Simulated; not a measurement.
Calculated with an electronic-structure code: NbN, vacancy hop by nudged elastic band

Run with:

```bash
dft run input.yaml --threads 4 --pin off --max-ram 8192MiB --backend cpu --events-out ev --progress --plain --runs-dir out
```

input.yaml:

```yaml
crystal:
  lattice:
    - [0.0, 4.41726754, 4.41726754]
    - [4.41726754, 0.0, 4.41726754]
    - [4.41726754, 4.41726754, 0.0]
  atoms:
    - { symbol: Nb, position: [0.24763171, 0.25689497, 0.24616268] }
    - { symbol: "N", position: [-0.00014404, -0.00172813, 0.00564545] }
    - { symbol: Nb, position: [0.25753708, 0.25533632, 0.74858195] }
    - { symbol: "N", position: [0.00804182, -0.00313342, 0.49570448] }
    - { symbol: "N", position: [-0.00053536, 0.50635084, -0.00861907] }
    - { symbol: Nb, position: [0.24803204, 0.75343074, 0.74852683] }
    - { symbol: "N", position: [0.00095817, 0.50527642, 0.49862408] }
    - { symbol: Nb, position: [0.74752304, 0.25248116, 0.25706939] }
    - { symbol: "N", position: [0.49820478, -0.00752663, 0.00240753] }
    - { symbol: Nb, position: [0.74666824, 0.25248048, 0.74921026] }
    - { symbol: "N", position: [0.50059907, -0.00026933, 0.49632263] }
    - { symbol: Nb, position: [0.75054614, 0.75132345, 0.24663938] }
    - { symbol: "N", position: [0.50414431, 0.49593914, 0.00014302] }
    - { symbol: Nb, position: [0.75338181, 0.74673118, 0.7478831] }
    - { symbol: "N", position: [0.50323464, 0.49358973, 0.49830745] }
kpoints:
  mp_grid: { grid: [3, 3, 3] }
magnetization:
  spin_polarized: false
scf:
  occupations: { method: gaussian, width: 0.1 }
hamiltonian:
  pseudopotentials: { kind: paw }
  xc: pbe
basis:
  ecutwfc: 420
neb:
  images: 3
  relax_end_points: true
  climbing: true
  f_tol: 0.1
  max_iterations: 40
  order_check: false
  final_atoms:
    - { symbol: Nb, position: [0.25197718, 0.74777901, 0.25332075] }
    - { symbol: "N", position: [-0.00014404, -0.00172813, 0.00564545] }
    - { symbol: Nb, position: [0.25753708, 0.25533632, 0.74858195] }
    - { symbol: "N", position: [0.00804182, -0.00313342, 0.49570448] }
    - { symbol: "N", position: [-0.00053536, 0.50635084, -0.00861907] }
    - { symbol: Nb, position: [0.24803204, 0.75343074, 0.74852683] }
    - { symbol: "N", position: [0.00095817, 0.50527642, 0.49862408] }
    - { symbol: Nb, position: [0.74752304, 0.25248116, 0.25706939] }
    - { symbol: "N", position: [0.49820478, -0.00752663, 0.00240753] }
    - { symbol: Nb, position: [0.74666824, 0.25248048, 0.74921026] }
    - { symbol: "N", position: [0.50059907, -0.00026933, 0.49632263] }
    - { symbol: Nb, position: [0.75054614, 0.75132345, 0.24663938] }
    - { symbol: "N", position: [0.50414431, 0.49593914, 0.00014302] }
    - { symbol: Nb, position: [0.75338181, 0.74673118, 0.7478831] }
    - { symbol: "N", position: [0.50323464, 0.49358973, 0.49830745] }
```

Origin of the cell: a database entry, scaled a little.

The cell is 2×2×2 cells of NbN with one Nb taken out; atom 1 (Nb) hops into the empty site, 3.10 Å away before the end points are relaxed. All atoms were shaken by about 0.02 Å first.

Output (shortened):

```
SCF iter   1: F=—  HF=-34952.642115 eV  Δρ=1.14e-2  dr2=5.92e-1
SCF iter   2: F=—  HF=-34952.867917 eV  Δρ=2.13e-2  dr2=2.15e0  defer=78  recentre
SCF iter   3: F=—  HF=-34952.569681 eV  Δρ=3.18e-3  dr2=3.66e-2  defer=66
[… 3 lines left out …]
SCF iter   7: F=—  HF=-34952.564227 eV  Δρ=1.95e-5  dr2=9.26e-7  defer=33
SCF iter   8: F=—  HF=-34952.564227 eV  Δρ=6.85e-6  dr2=1.53e-7
SCF iter   9: F=-34952.564227 eV  HF=-34952.564227 eV  Δρ=2.20e-6  dr2=1.43e-8
NEB iter   1: max|band force component| = 1.670e1 eV/Å  barrier→ = 12.3622 eV  barrier← = 12.3621 eV  Δτ_max = 0.2000 Å  (45 SCF iters)
NEB iter   2: max|band force component| = 6.032e0 eV/Å  barrier→ = 5.2051 eV  barrier← = 5.2050 eV  Δτ_max = 0.1143 Å  (25 SCF iters)
NEB iter   3: max|band force component| = 1.745e0 eV/Å  barrier→ = 3.8428 eV  barrier← = 3.8427 eV  Δτ_max = 0.0493 Å  (23 SCF iters)
NEB iter   4: max|band force component| = 2.681e-1 eV/Å  barrier→ = 3.6545 eV  barrier← = 3.6544 eV  CI = image 2  Δτ_max = 0.0290 Å  (22 SCF iters)
NEB iter   5: max|band force component| = 1.609e-1 eV/Å  barrier→ = 3.6417 eV  barrier← = 3.6416 eV  CI = image 2  Δτ_max = 0.0406 Å  (22 SCF iters)
NEB iter   6: max|band force component| = 2.114e-1 eV/Å  barrier→ = 3.6468 eV  barrier← = 3.6468 eV  CI = image 2  Δτ_max = 0.0204 Å  (23 SCF iters)
NEB iter   7: max|band force component| = 1.729e-1 eV/Å  barrier→ = 3.6360 eV  barrier← = 3.6359 eV  CI = image 2  Δτ_max = 0.0204 Å  (21 SCF iters)
NEB iter   8: max|band force component| = 5.681e-2 eV/Å  barrier→ = 3.6290 eV  barrier← = 3.6289 eV  CI = image 2  Δτ_max = 0.0178 Å  (21 SCF iters)
NEB iter   9: max|band force component| = 6.901e-2 eV/Å  barrier→ = 3.6260 eV  barrier← = 3.6259 eV  CI = image 2  Δτ_max = 0.0000 Å  (7 SCF iters)
--- NEB band (5 images, 9 band iterations, 209 SCF iterations, 156 more in tests of the images' electronic states and relaxations of end points) ---
  forward barrier  = 3.625972 eV
  backward barrier = 3.625910 eV
  lagrangian_above_aufbau_ev (what the smearing adds, to first order; not taken off the barriers): saddle image -0.018450 eV, end points -0.023372 and -0.023289 eV
  climbing image's point = of an order that was not read
  energies are F+E_penalty+E_count in eV, relative to image 0
  image     s (Å)  Δ vs image 0  max|band force component| (eV/Å)
      0    0.0000      0.000000                                 —
      1    0.9009      1.235058                          6.901e-2
  *   2    1.7943      3.625972                          3.556e-2
      3    2.6824      1.243781                          6.153e-2
      4    3.5809      0.000062                                 —
```

The converged band:

```tsv
image	path over all atoms (Å)	ΔF (eV)	Nb x	y	z (Å)
0	0.00	0.000	2.31	2.21	2.16
1	0.90	1.235	2.71	2.21	2.72
2	1.79	3.626	3.31	2.20	3.32
3	2.68	1.244	3.91	2.21	3.91
4	3.58	0.000	4.31	2.21	4.47
```

Relaxed start, forces in eV/Å:

```xyz
15
Lattice="0.000 4.417 4.417 4.417 0.000 4.417 4.417 4.417 0.000" Properties=species:S:1:pos:R:3:forces:R:3 pbc="T T T" image=0
Nb    2.307    2.208    2.160    0.003    0.000    0.004
N    -0.003    0.002    0.034    0.000    0.001    0.000
Nb    4.414    4.515    2.268    0.002    0.004   -0.003
N     2.204    2.208   -0.022   -0.003   -0.001    0.000
N     2.206    0.000    2.215    0.000    0.000   -0.001
Nb    6.622    4.418    4.424    0.000    0.000   -0.001
N     4.415    2.208    2.234   -0.002    0.000    0.003
Nb    2.206    4.416    4.424    0.000    0.000   -0.001
N    -0.003    2.208    2.201    0.000    0.000   -0.003
Nb    4.414    6.626    4.426    0.001   -0.001    0.000
N     2.206    4.417    2.215   -0.001    0.000    0.001
Nb    4.414    4.318    6.686    0.001   -0.004   -0.003
N     2.208    2.208    4.396    0.003    0.000    0.001
Nb    6.523    6.625    6.579   -0.003    0.001    0.003
N     4.414    4.415    4.451   -0.001   -0.001    0.000
```

Highest image (2), forces in eV/Å:

```xyz
15
Lattice="0.000 4.417 4.417 4.417 0.000 4.417 4.417 4.417 0.000" Properties=species:S:1:pos:R:3:forces:R:3 pbc="T T T" image=2
Nb    3.311    2.204    3.319   -0.002   -0.034    0.036
N    -0.081    0.158   -0.073   -0.001    0.000    0.003
Nb    4.489    4.613    2.139   -0.001   -0.017    0.003
N     2.144    2.210    0.068   -0.004   -0.003    0.001
N     2.284    0.157    2.294   -0.009    0.000   -0.007
Nb    6.545    4.226    4.503   -0.003    0.008   -0.007
N     4.668    2.211    1.959   -0.001    0.010   -0.005
Nb    2.131    4.612    4.499    0.003   -0.012   -0.008
N     0.059    2.210    2.152   -0.007   -0.002    0.001
Nb    4.312    6.628    4.321    0.034    0.003    0.026
N     2.284    4.263    2.294   -0.013    0.008   -0.010
Nb    4.491    4.225    6.554    0.011    0.014   -0.001
N     1.949    2.212    4.678    0.009    0.010   -0.006
Nb    6.723    6.627    6.733   -0.019    0.005   -0.033
N     4.336    4.262    4.344    0.002    0.010    0.007
```

Relaxed end, forces in eV/Å:

```xyz
15
Lattice="0.000 4.417 4.417 4.417 0.000 4.417 4.417 4.417 0.000" Properties=species:S:1:pos:R:3:forces:R:3 pbc="T T T" image=4
Nb    4.315    2.211    4.475    0.002    0.001   -0.004
N    -0.005    0.003    0.005    0.003   -0.001   -0.001
Nb    4.404    4.424    2.214    0.002   -0.003    0.000
N     2.205    2.210    0.027    0.000    0.003    0.003
N     2.205    0.003    2.184   -0.001    0.000   -0.001
Nb    6.622    4.313    4.360    0.000    0.003    0.006
N     4.411    2.214    2.240    0.005   -0.001    0.002
Nb    2.206    4.522    4.374   -0.004   -0.004    0.002
N    -0.002    2.214    2.240    0.003    0.000    0.002
Nb    4.512    6.629    4.475   -0.001    0.001   -0.001
N     2.205    4.416    2.184    0.001    0.000   -0.001
Nb    4.424    4.425    6.631   -0.005    0.001    0.000
N     2.205    2.210    4.411    0.000    0.000   -0.006
Nb    6.622    6.628    6.637   -0.004   -0.002    0.000
N     4.415    4.420    4.423    0.000    0.001   -0.001
```

Barrier of this path: 3.63 eV forwards, 3.63 eV backwards, after 9 band iterations.

Caveats: no moments, though an odd count or open d shells may carry them; the k mesh is coarse if the cell is a metal; a small cell with a neutral vacancy and no spin, whose shape can make like sites unlike; the cell is held at a rescaled volume, and strain moves barriers; the hop was drawn among near neighbours and need not be the easiest path; few images and a loose tolerance, and neither the top nor the ends were tested for their order.

Time: 6.5 min on 4 threads of AMD EPYC 7R43 64-Core Processor (Zen 3), with other jobs on the host, peak memory 1.2 GiB, from the program's own first density.
